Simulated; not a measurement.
## GdNi2B2C: F interstitial

Computed with a plane-wave PAW code (scalar-relativistic, PAW set soft_2): PBE, collinear spin, 420 eV cutoff, k-mesh 5×5×5.

The relaxed host crystal (no gap at this level of theory):

```yaml
crystal:
  lattice:
    - [-1.79189, 1.79189, 5.15533]
    - [1.79189, -1.79189, 5.15533]
    - [1.79189, 1.79189, -5.15533]
  atoms:
    - { symbol: B, position: [0.35489, 0.35489, 0.00000] }
    - { symbol: B, position: [0.64511, 0.64511, 0.00000] }
    - { symbol: C, position: [0.50000, 0.50000, 0.00000] }
    - { symbol: Gd, position: [0.00000, 0.00000, 0.00000] }
    - { symbol: Ni, position: [0.75000, 0.25000, 0.50000] }
    - { symbol: Ni, position: [0.25000, 0.75000, 0.50000] }
```

Supercell of 18 atoms, rows of the matrix [[1,1,2],[0,0,1],[2,-1,1]] times the cell vectors; F interstitial at (0.042, 0.542, 0.500) in fractions of the cell above. Atoms are relaxed at the host's cell, from a start shaken by 0.05 Å near the defect.

Distances from the added F (Å), by shell of the perfect crystal:

```
shell  perfect crystal  relaxed, charge 0
 1 Gd             1.84               2.14
  2 C             1.84               2.22
 1 Gd             1.84               2.13
  2 B             2.09               2.21
```

```tsv
charge	moment of the cell (μB)	moment on F (μB)	gap of the cell on the mesh (eV)
0	21.04	0.01	0.00
```

No formation energy is given, since most atoms moved, so the host may distort by itself.

Relaxed cell at charge 0:

```
GdNi2B2C F_i charge 0
1.0
     3.5838    3.5838    0.0000
     1.7919    1.7919   -5.1553
    -3.5838    7.1675    0.0000
B C Gd Ni F
6 3 3 6 1
Direct
  0.3698 0.2823 0.0050
  0.6798 0.3028 0.3330
  0.0103 0.2821 0.6608
  0.6795 0.7098 0.0257
  0.9671 0.7281 0.3331
  0.2735 0.7099 0.6396
  0.5223 0.9981 0.0237
  0.8233 0.0155 0.3331
  0.1421 0.9981 0.6419
  0.9712 0.0401 0.0103
  0.3333 0.9958 0.3328
  0.6512 0.0386 0.6561
  0.4192 0.5146 0.1683
  0.7286 0.5143 0.4976
  0.0819 0.4994 0.8328
  0.5974 0.4686 0.8329
  0.9388 0.4970 0.1721
  0.2267 0.4967 0.4938
  0.4131 0.8335 0.8334
```

Caveats: Gd without a U keeps its half-filled shell, but its 4f levels lie too near the Fermi level; open f or d shells may hold a state above the lowest; most atoms moved far, the host may distort by itself; small supercell, so energies and levels can be off by tenths of an eV; one random start near the defect, so other minima are possible.

Wall-clock times, where recorded: PBE single point (18 atoms), 13 s; PBE cell relaxation (6 atoms), 23 s; PBE relaxation (19 atoms), 6 min. They ran on 8 threads of Intel Xeon 6975P-C (Granite Rapids). Launch command: `dft run input.yaml --threads 8 --pin off --max-ram 14336MiB --backend cpu --events-out ev --progress --plain --runs-dir out`. This isn't a like-for-like benchmark. The machines were shared, and the program was a development build.
